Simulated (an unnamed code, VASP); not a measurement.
TiS2: VASP and the unnamed code over several settings

```
Ti S
1.0
     3.41200    0.00000    0.00000
    -1.70600    2.95488    0.00000
     0.00000    0.00000    5.69500
Ti S
1 2
Direct
  0.00000 0.00000 0.00000
  0.66667 0.33333 0.75000
  0.33333 0.66667 0.25000
```

Single points on this cell with VASP 6.6.1 and the unnamed code. Each row is one pair of runs. Alike in all rows: spin: off; k mesh: 9 × 9 × 5; the unnamed code's potentials, cutoff: unnamed-code PAW, 420 eV.

```tsv
level	smearing	VASP's potentials, cutoff	gap on the k mesh at the Fermi level (eV), VASP	gap on the k mesh at the Fermi level (eV), the unnamed code	pressure (GPa), VASP	pressure (GPa), the unnamed code	largest component of the traceless stress (GPa), VASP	largest component of the traceless stress (GPa), the unnamed code
PBE	fermi-dirac, width 0.05 eV	VASP PAW PBE potentials, release 64 (Ti_sv, S), 520 eV	none	none	0.3	0.4	0.74	0.68
PBE	gaussian, width 0.1 eV	VASP PAW PBE potentials, release 64 (Ti_sv_GW, S_GW), 550 eV	none	none	0.0	0.4	0.67	0.67
PBE	gaussian, width 0.05 eV	VASP PAW PBE potentials, release 64 (Ti_pv, S), 520 eV	none	none	0.3	0.4	0.83	0.71
RPBE	gaussian, width 0.05 eV	VASP PAW PBE potentials, release 64 (Ti_sv, S), 520 eV	none	none	3.1	3.2	0.74	0.67
PBEsol	fermi-dirac, width 0.05 eV	VASP PAW PBE potentials, release 64 (Ti_sv, S), 520 eV	none	none	-3.5	-3.6	1.12	1.06
```

Pressure (GPa): the two programs differ by at most 0.43; largest component of the traceless stress (GPa): the two programs differ by at most 0.12.

A gap of «none» marks a metal or a gap that the smearing closes.

Caveats: the PAW data sets were made with another functional, which shifts forces and pressure a little (VASP); the PAW data sets come from PBE, with cores solved anew for the run's functional, which leaves a small shift of forces and pressure (unnamed code).

The runs don't all hold the same shells in valence.

Wall times: PBE single point in the unnamed code (3 runs), 0.87 to 2.8 s each on 1 to 2 threads; RPBE single point in the unnamed code, 0.99 s on 2 threads; PBEsol single point in the unnamed code, 3.4 s on one thread. They ran on various AMD EPYC and Intel Xeon processors. Each time covers all that its run computed. The hosts were shared, and the unnamed code was a development build.
